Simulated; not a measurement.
Crystal: NiI2.

```xyz
3
Lattice="1.9460 1.1235 6.5447 -1.9460 1.1235 6.5447 0.0000 -2.2470 6.5447" Properties=species:S:1:pos:R:3 pbc="T T T"
I     0.0000    0.0000   14.7255
I     0.0000    0.0000    4.9085
Ni    0.0000    0.0000    0.0000
```

Base run:

| Quantity | Value |
| --- | --- |
| Program | unnamed code |
| Functional | r2SCAN |
| Potentials or basis | all-electron LAPW, scalar-relativistic |
| Cutoff | 223 eV (chosen from the basis error) |
| Basis error allowed | 0.002 eV/atom |
| k mesh | 8 × 8 × 8 |
| Occupations | fermi-dirac, width 0.05 eV |
| Spin | collinear spin, ferromagnetic start |
| Starting moments | [0.0, 0.0, 1.0] μB |

Its results: pressure 0.2 GPa; net moment 2.00 μB per cell; site moments I +0.22; Ni +1.44 μB; largest force 0.759 eV/Å.

Task: The run is repeated on the same cell with these changes: functional from r2SCAN to LDA. What comes out?

Result: Pressure -5.6 GPa; net moment 1.75 μB per cell; site moments I +0.24; Ni +1.13 μB; largest force 1.176 eV/Å.

Caveats: forces of over 1 eV/Å show positions far from the minimum, so gaps and moduli don't describe the material at rest (some runs).

Wall-clock times with 3 atoms in the input: LDA band structure, 56 s; r2SCAN band structure, 76 s. They ran on 4 threads of Intel Xeon at 2.5 GHz (Skylake/Cascade Lake). Each time covers all that its run computed. The hosts were shared, and the program was a development build.
